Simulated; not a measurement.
A 4-atom cell of AlP (P6_3mc) from a materials database, relaxed with r2SCAN, was run in a PAW code under altered settings. All numbers are computed, without spin polarisation but where a row says otherwise.

```
CELL_PARAMETERS angstrom
3.86663 0.00000 0.00000
-1.93331 3.34860 0.00000
0.00000 0.00000 6.35185
ATOMIC_POSITIONS crystal
Al 0.33333 0.66667 0.00016
Al 0.66667 0.33333 0.50016
P 0.33333 0.66667 0.37484
P 0.66667 0.33333 0.87484
```

The base run's other keys:
```yaml
kpoints:
  mp_grid: { grid: [6, 6, 2] }
hamiltonian:
  xc: hse06
scf:
  occupations: { method: fixed }
  n_extra_bands: 5
```

It takes 11 iterations with 1641 plane waves at 420 eV and 14 k points, and leaves a mean stress of -0.14 GPa. The gap over this mesh is 2.669 eV. It ran on 4 threads of Arm Neoverse N1 (shared host).

Outcomes, with energy and stress as changes against the base:

| setting | outcome | ΔF (meV/atom) | Δ mean stress (GPa) | gap on the mesh (eV) | iterations | wall time |
| --- | --- | --- | --- | --- | --- | --- |
| PBE hybrid, exx coeff 1.0, omega 0.2078 1/Å | converged | – | -3.7 | 5.093 | 18 | 25 s |
| PBE hybrid, exx coeff 0.4, omega 0.3 1/Å | converged | – | -0.6 | 2.833 | 13 | 20 s |
| PBE hybrid, exx coeff 0.1, unscreened | converged | – | +0.8 | 2.502 | 9 | 16 s |
| scf.occupations: fermi_dirac 0.2 | converged | 0.0 | 0.0 | 2.668 | 11 | 20 s |

A dash marks a value that wasn't obtained or can't be compared. Stress is positive in compression. The base took 20 s. The base's mesh is coarse for a hybrid, so its own values aren't converged.

- PBE hybrid, exx coeff 1.0, omega 0.2078 1/Å. That is 100 % exact exchange, screened with ω = 0.2078 1/Å, against HSE06's 25 % screened at 0.208 1/Å. The mean stress moves by -3.7 GPa and the gap on the mesh by +2.424 eV (to 5.093). Totals of different functionals aren't comparable.
- PBE hybrid, exx coeff 0.4, omega 0.3 1/Å. That is 40 % exact exchange, screened with ω = 0.3 1/Å, against HSE06's 25 % screened at 0.208 1/Å. The mean stress moves by -0.6 GPa and the gap on the mesh by +0.165 eV (to 2.833). Totals of different functionals aren't comparable.
- PBE hybrid, exx coeff 0.1, unscreened. That is 10 % exact exchange, at all ranges, against HSE06's 25 % screened at 0.208 1/Å. The mean stress moves by +0.8 GPa and the gap on the mesh by -0.167 eV (to 2.502). Totals of different functionals aren't comparable.

Within 1 meV an atom, 0.1 GPa and 0.005 eV of the base stay: scf.occupations: fermi_dirac 0.2.

The program warns that its thresholds are loose for a hybrid's stress.

The meshes of the hybrids are coarse, so their gaps aren't converged to the digits shown.
